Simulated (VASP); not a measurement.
A run of VASP 6.6.1 is set up as follows.

Contents of INCAR:

```
SYSTEM = Ti2O3
PREC = Accurate
ENCUT = 520
EDIFF = 1E-6
ISMEAR = 0
SIGMA = 0.1
LREAL = .FALSE.
LASPH = .TRUE.
NELM = 100
ALGO = Fast
ISIF = 2
LWAVE = .FALSE.
LCHARG = .FALSE.
GGA = PE
IVDW = 12
NBANDS = 53
```

KPOINTS

```
regular mesh
0
G
  9 9 9
  0 0 0
```

The input POSCAR:

```
Ti2O3
1.0
    2.5326501161      1.4622262262      4.6320801007
   -2.5326501161      1.4622262262      4.6320801007
    0.0000000000     -2.9244524526      4.6320801007
Ti O
4 6
Direct
    0.3453698922      0.3453698922      0.3453698922
    0.1546301078      0.1546301078      0.1546301078
    0.6546301078      0.6546301078      0.6546301078
    0.8453698922      0.8453698922      0.8453698922
    0.5632623316      0.9367376684      0.2500000000
    0.2500000000      0.5632623316      0.9367376684
    0.9367376684      0.2500000000      0.5632623316
    0.4367376684      0.0632623316      0.7500000000
    0.7500000000      0.4367376684      0.0632623316
    0.0632623316      0.7500000000      0.4367376684
```

Potentials or basis: VASP PAW PBE potentials, release 64 (Ti_sv, O).

Command:

```sh
$ cat potpaw_PBE.64/Ti_sv/POTCAR potpaw_PBE.64/O/POTCAR > POTCAR
$ mpirun -np 1 vasp_std > vasp.out
```

(1) Estimate the dispersion energy per atom.

(2) What does it give for the band gap on the k mesh?

(3) What does it give for the largest force?

Results:

(1) -0.303 eV.

(2) none (metal or under the smearing width).

(3) 0.029 eV/Å.

Caveat: semilocal functionals often make such compounds metallic where correlation or magnetic order opens a gap, which also shifts bond lengths.

Time and hardware: the PBE+D3(BJ) single point behind this (10 atoms in its input) took 13 min on one MPI rank of Intel Xeon 6975P-C (Granite Rapids). The host was shared with other jobs, which can slow a run.
